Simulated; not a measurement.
# MnSe (Fm-3m): equation of state

The task here is to estimate one member of a computed series from the others.

The COD entry's cell or inner coordinates are ideal or old and differ from later refinements, so a difference from it is no clean test against experiment.

Program: an electronic-structure code. Level of theory: DFT PBE, scalar-relativistic, plane waves, PAW. These are calculated values, not measurements.

Spin polarisation is switched off on purpose; where the compound carries moments, volume, stiffness and gap are then not the real material's.

### Starting point

Symmetry: Fm-3m, No. 225, cubic system. Conventional cell: a = 4.962 Å, b = 4.962 Å, c = 4.962 Å, α = 90.00°, β = 90.00°, γ = 90.00°. Mn (site symmetry m-3m) has 6 Se at 2.48 Å as nearest neighbours. Around Se (site symmetry m-3m) lie 6 Mn at 2.48 Å.

Coordinates:

```cif
data_structure
_symmetry_space_group_name_H-M 'P 1'
_symmetry_Int_Tables_number 1
_cell_length_a 3.5087
_cell_length_b 3.5087
_cell_length_c 3.5087
_cell_angle_alpha 60.000
_cell_angle_beta 60.000
_cell_angle_gamma 60.000
_cell_volume 30.54
loop_
_atom_site_label
_atom_site_type_symbol
_atom_site_fract_x
_atom_site_fract_y
_atom_site_fract_z
_atom_site_occupancy
Mn1 Mn 0.00000 0.00000 0.00000 1
Se1 Se 0.50000 0.50000 0.50000 1
```

This cell comes from an earlier session at PBE: 15.272 Å³/atom at 0.00 GPa, on a 12×12×12 mesh.

Volume factors to run: 0.980, 1.020, 0.960, 1.040.

The first run:

input.yaml

```yaml
crystal:
  lattice:
    - [0.0, 2.4643718405, 2.4643718405]
    - [2.4643718405, 0.0, 2.4643718405]
    - [2.4643718405, 2.4643718405, 0.0]
  atoms:
    - { symbol: Mn, position: [0.0, 0.0, 0.0] }
    - { symbol: Se, position: [0.5, 0.5, 0.5] }
basis:
  ecutwfc: 420
  ecutrho_ratio: 4
kpoints:
  mp_grid: { grid: [12, 12, 12] }
hamiltonian:
  xc: pbe
scf:
  occupations: { method: gaussian, width: 0.05 }
output:
  forces: true
  stress: true
  eigenvalues: true
```

Command:

```console
> dft run input.yaml --threads 1 --pin off --max-ram 2560MiB --backend cpu --events-out ev --progress --plain --runs-dir out
```

Among the steps run: Scaling the volume by 0.980; Volume × 1.020; At 0.960 of the relaxed volume; Scaling the volume by 1.040.

One of the session's tables, all rows but one given; the rest of the session is left out.

It belongs to the step «The fit». 

| volume (Å³/atom) | energy (meV/atom) | pressure (GPa) |
| --- | --- | --- |
| 14.661 | 10.11 | 5.59 |
| 14.966 | 2.39 | 2.64 |
| 15.272 | 0.00 | 0.00 |
| 15.577 | ? | ? |
| 15.883 | 8.97 | -4.47 |

Estimate the missing values for volume (Å³/atom) = 15.577.

Worked estimate for «energy (meV/atom)». A straight line through the neighbours (15.272, 0.00) and (15.883, 8.97) gives 0.00 + (8.97 − 0.00) × (15.577 − 15.272) / (15.883 − 15.272) = 4.48; a parabola fitted to 3 rows on both sides gives 2.19.

**Answer.** energy (meV/atom): 2.36; pressure (GPa): -2.36. In «energy (meV/atom)» the line misses by +2.12 and the parabola by -0.17.

Time and hardware: 5 of the runs behind this (inputs of 2 atoms) took 1.4 to 17 s of wall time each (median 1.4 s), on one thread of Intel Xeon Platinum 8559C (Emerald Rapids). The hosts were shared, and the program was a development build.
